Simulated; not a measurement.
# Run on VCl2O (Immm) — free moments from the typed start

The calculation used DFT, PBE, PAW with the program's default frozen-core files, scalar-relativistic.

Command: `dft run input.yaml --threads 2 --pin off --max-ram 6144MiB --backend cpu --events-out ev --progress --plain --runs-dir out`

```yaml
crystal:
  lattice:
    - [-1.758944, 1.82108, 6.544549]
    - [1.758944, -1.82108, 6.544549]
    - [1.758944, 1.82108, -6.544549]
  atoms:
    - { symbol: V, position: [0.5, 0.0, 0.5], spin: 2.0 }
    - { symbol: Cl, position: [0.627182, 0.627182, 0.0] }
    - { symbol: Cl, position: [0.372818, 0.372818, 0.0] }
    - { symbol: O, position: [0.0, 0.0, 0.0] }
magnetization:
  spin_polarized: true
kpoints:
  mp_grid: { grid: [8, 8, 8] }
scf:
  occupations: { method: fermi_dirac, width: 0.05 }
  lower_state_search: "off"
hamiltonian:
  xc: pbe
  pseudopotentials: { kind: paw }
output:
  forces: true
  stress: true
  eigenvalues: true
  populations: true
  dos: { projected: true, de: 0.1, e_range: [-8, 5] }
  write_density: true
  write_potential: true
  elf: true
  volumetric_format: npy
```

Log:

```
basis.fft_grid_basis auto: the FFT boxes are laid along the combinations [[1, -1, 0], [0, 1, 0], [0, 1, 1]] of the cell's own vectors, 5.064, 7.017 and 3.518 Å long. The dense box has 36×48×24 points. Along the cell's own vectors, as sized, it would have 48×48×48, 2.67 times as many. Of the 8 symmetry operations that the crystal satisfies within crystal.symmetry.tolerance (time reversal apart; of  …
Engine: dft
Pseudopotentials: kind: paw
Pseudopotential: V, paw, valence charge 13, recommended cutoff 420 eV (normal), V.paw
Pseudopotential: Cl, paw, valence charge 7, recommended cutoff 420 eV (normal), Cl.paw
Pseudopotential: O, paw, valence charge 6, recommended cutoff 420 eV (normal), O.paw
Functional definition: PBE
  parameter kappa = 0.804
  parameter beta = 0.06672455060314922
  exchange = pbe_x(kappa = kappa, mu = beta*pi^2/3)
  correlation = pbe_c(beta = beta)
Crystal: 4 atoms, lattice volume = 83.853 Å³
Basis set: ecut = 420 eV, 1639 PW (Γ), FFT grids on a1−a2, a2, a2+a3, exchange–correlation on 72×96×48 points (8 copies of the dense FFT grid, shifted against one another)
Bands: 22, of which v1, the nominal top of the filled ones, is band 17 counted from 1 (16 counted from 0)
Symmetry: 8 space group operations
Space group: Immm (ITA 71), of the structure as read, at distance tolerance 4.4e-5 Å
Magnetic group: BNS 71.533 (UNI 631), of the structure as read, at distance tolerance 4.4e-5 Å
k-points: 95 of 512
Non-local potential: V, projectors of the file, l = 0: 3, l = 1: 2, l = 2: 3, l = 3: 1
Non-local potential: Cl, projectors of the file, l = 0: 2, l = 1: 2, l = 2: 2
Non-local potential: O, projectors of the file, l = 0: 2, l = 1: 2, l = 2: 1
PAW form: soft (Blöchl's): semilocal exchange-correlation on the pseudo side does not see the compensation charge
PAW one-centre angular grid: V, 590 points (default); XC on 64 Gauss nodes
PAW one-centre angular grid: Cl, 110 points (default); XC on 64 Gauss nodes
PAW one-centre angular grid: O, 110 points (default); XC on 64 Gauss nodes
Initial density: superposition of atomic densities (chi_scale 0.1, normalization cell, long waves kept (reshape's long-wave potential 0.11 eV rms))
Starting moments: Σ|m| = 2 μB on 1 of 4 sites
Initial wavefunctions: pseudopotential atomic-orbital guess
Functional: x = pbe(κ = 0.804, μ = 0.2195149727645171), c = pbe(β = 0.06672455060314922)
SCF iter   1: F=—  HF=-5643.637848 eV  |F-HF|=—  |Δ(HF+E_count)|=         —  Δρ=5.79e-2 (↑4.15e-2 ↓5.79e-2)  dr2=1.38e1  dr2_m=3.76e-1  M=1.058 μB ∫|m|=2.063 μB  β_m=0.30  ethr=3.10e-3  ⟨swp⟩=6.1  Hψ=19155  notcnv=0
preconditioner: auto → Kerker (q_TF=auto, 2.336 Å⁻¹)  [metal: Δε(μ)=0.007 eV  Ē_g=8.699 eV  σ=0.050 eV  W_gap=0.04  n_scr=20 (ndim 8)  ℏωp=20.3 eV  f_vac=0.137  D(μ)=2.03/eV (n_scr^D=12)]
spin=Collinear: Kerker preconditioning applied to the charge; magnetization (m = ρ↑ − ρ↓) channel mixes plain (no charge-response kernel on spin).
[...]
iter 16 did not close the SCF: its close was put off for a magnetic moment that had not settled (scf_convergence_deferred on its scf_iter line)
SCF iter  16: F=-5642.756038 eV  HF=-5642.756038 eV  |F-HF|=2.77e-8  |Δ(HF+E_count)|=   6.29e-8  Δρ=4.59e-6 (↑4.59e-6 ↓2.88e-6)  dr2=6.62e-8  dr2_m=4.32e-9  M=1.000 μB ∫|m|=1.342 μB  β_m=0.98  ethr=3.03e-10  ⟨swp⟩=9.8  Hψ=26967  notcnv=0
SCF iter  17: F=-5642.756038 eV  HF=-5642.756038 eV  |F-HF|=1.82e-11  |Δ(HF+E_count)|=   1.05e-8  Δρ=8.80e-7 (↑8.80e-7 ↓8.71e-7)  dr2=3.08e-9  dr2_m=9.52e-11  M=1.000 μB ∫|m|=1.342 μB  ethr=2.01e-10  ⟨swp⟩=5.9  Hψ=23339  notcnv=0
SCF 1 converged in 17 iterations: F = -5642.756038 eV  dr2 = 3.08e-9
  greatest PAW one-centre occupation: 1.000 electrons in one spin orbital (limit 2), on the V atom at site 0 (counted from 0), in its partial waves of l = 0
SCF converged after 17 iterations
Magnetization: 1.0000 μB (17.0000 up, 16.0000 down)
Absolute magnetization: 1.3418 μB (∫|ρ↑−ρ↓|, with the PAW one-centre terms)
[...]
Entropy (-TS):   -0.013218 eV (-3.304 meV/atom)
Fermi energy:    3.644805 eV
--- Per-component energies (eV) ---
  E_band       = -394.642968
  E_kinetic    = 827.147667
  E_local      = -3431.557223  (includes V_loc(G=0)·N_el)
  E_nonlocal   = 56.216940
  E_hartree    = 1438.114681
  E_xc         = -416.047803
  E_vxc        = -500.202594  (∫ρ·V_xc dr)
  E_paw        = -2586.556781  (= ΣΔE_a)
  E_vpaw       = -222.477564  (= ΣTr[D̂ρ^β])
  E_aug_tail   = 0.002832  (compensation charges beyond the density's cutoff)
  E_ewald      = -1530.063133
  E_smearing   = -0.013218  (= −TS)
  E_closure    = 0.000000  (closes the sum)
  Σ components = -5642.756038   (vs F -5642.756038, Δ=0.00e0)
--- Forces (eV/Å), atoms counted from 1 ---
  atom   1  V     -0.00000000     0.00000000    -0.00000000
  atom   2  Cl    -0.00000000     0.00000000    -0.22972227
  atom   3  Cl     0.00000000     0.00000000     0.22972227
  atom   4  O     -0.00000000     0.00000000     0.00000000
  max |Σ_I F_I| component: 2.78e-17 eV/Å
--- Stress (GPa, compression-positive) ---
       -1.511245       0.000000       0.000000
        0.000000      -3.823417      -0.000000
        0.000000      -0.000000      -1.188311
  P = ⅓ Tr σ = -2.1743 GPa (-21.743 kbar)
--- Band table (eV; the first three rows and the last of 190) ---
  k-point 0 ↑: bands = ["-61.8672", "-35.7884", "-35.6113", "-35.6020", "-14.5285", "-11.2792", "-10.8861", "-1.1346", "0.0924", "0.3162", "0.6918", "0.8067", "1.4968", "2.1085", "2.3485", "2.4540", "2.9337", "3.5206", "4.1637", "5.6287", "5.7514", "9.8240"]
  k-point 1 ↑: bands = ["-61.8668", "-35.7963", "-35.6100", "-35.6062", "-14.3805", "-11.2173", "-10.8547", "-1.0080", "-0.2064", "-0.1121", "0.3808", "0.4078", "1.4778", "1.5699", "2.1769", "2.3536", "3.2358", "4.0673", "4.2778", "5.6555", "6.2307", "10.4461"]
  k-point 2 ↑: bands = ["-61.8659", "-35.8152", "-35.6163", "-35.6071", "-14.0060", "-11.0518", "-10.7829", "-1.3337", "-0.7416", "-0.4818", "-0.2319", "0.1479", "0.1913", "1.3299", "2.0893", "2.1388", "3.4966", "4.8566", "4.9025", "5.6604", "7.2301", "11.2438"]
  k-point 94 ↓: bands = ["-60.7837", "-35.1973", "-34.3045", "-34.2859", "-14.6751", "-11.2015", "-10.9917", "-0.4669", "0.2522", "0.2553", "0.4981", "0.5829", "1.4954", "1.7146", "2.1715", "2.3073", "4.3214", "4.7295", "4.8604", "6.1704", "6.5630", "10.8505"]
--- Löwdin populations: 4 sites ---
  site symbol       q [e]    m [muB]
     0      V     11.8118     1.1590
     1     Cl      7.2570    -0.0174
     2     Cl      7.2570    -0.0174
     3      O      6.5550    -0.1358
  spilling = 0.003610 (of n_electrons = 33.000000)
```

populations.tsv:

```
# site	symbol	l	j	q_up	q_dn
# orbitals = lowdin
# n_electrons = 33.000000
# spilling = 0.003610
0	V	0_3S	-	0.996597	0.996872
0	V	0_4S	-	0.226998	0.212041
0	V	1_3P	-	2.996764	2.996968
0	V	2_3D	-	2.265027	1.120497
1	Cl	0_3S	-	0.956980	0.956426
1	Cl	1_3P	-	2.662837	2.680779
2	Cl	0_3S	-	0.956980	0.956426
2	Cl	1_3P	-	2.662837	2.680779
3	O	0_2S	-	0.899756	0.902017
3	O	1_2P	-	2.309854	2.443420
```

Site moments (μB): V1 0.80, Cl2 -0.01, Cl3 -0.01, O4 -0.11. Cell moment 1.00 μB.

The magnetic group in the log treats spin as a scalar label, without spin–orbit coupling.

The runs typed with the search for lower states off end where their start leads. None of this fixes the real material's magnetic order: only patterns that fit the cell were computed, at zero temperature, with a functional that can overstate moments.

It took 9.8 s on 2 threads of Intel(R) Xeon(R) 6975P-C (Granite Rapids), with other jobs on the host, peak memory 0.59 GiB.
